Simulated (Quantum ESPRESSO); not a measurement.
Crystal: AlAs.

```
As Al
1.0
     0.00000    2.83040    2.83040
     2.83040    0.00000    2.83040
     2.83040    2.83040    0.00000
As Al
1 1
Cartesian
  4.2456 4.2456 4.2456
  0.0000 0.0000 0.0000
```

| Item | Value |
| --- | --- |
| Program | Quantum ESPRESSO 7.5 |
| Task | single point |
| Functional | PBE |
| Potentials or basis | SSSP 1.3 efficiency PBE |
| Cutoff | 748 eV |
| Density cutoff | 5987 eV |
| k mesh | 8 × 8 × 8 |
| Occupations | fermi-dirac, width 0.05 eV |
| Spin | no spin polarisation |

On this cell: pressure 2.7 GPa; largest force zero by symmetry; band gap on the k mesh 1.43 eV, indirect (least direct gap 2.07 eV).

The same run follows on a disturbed copy (atoms moved at random, drawn with an rms of 0.05 Å):

```xyz
2
Lattice="0.0000 2.8304 2.8304 2.8304 0.0000 2.8304 2.8304 2.8304 0.0000" Properties=species:S:1:pos:R:3 pbc="T T T"
As    4.2158    4.2030    4.2431
Al   -0.0163    0.0089   -0.0415
```

What does the disturbed cell give?

The energy moves by +10.8 meV/atom; pressure 2.9 GPa; largest force 0.670 eV/Å; band gap on the k mesh 1.25 eV, indirect (least direct gap 1.91 eV).

Forces on the atoms (eV/Å):
```
As   0.186  0.508 -0.394
Al  -0.186 -0.508  0.394
```

Stress tensor (GPa, compression positive):
```
 2.93  1.22 -1.58
 1.22  2.82 -0.55
-1.58 -0.55  2.87
```

A k mesh can miss the band edges.

Time and hardware: of two timed runs behind this (PBE single point; inputs of 2 atoms), the shorter took 21 s of wall time and the longer 72 s, on one thread of Intel Xeon Platinum 8375C (Ice Lake). Launch command: `OMP_NUM_THREADS=1 pw.x -in pw.in > pw.out`. The hosts were shared with other jobs.
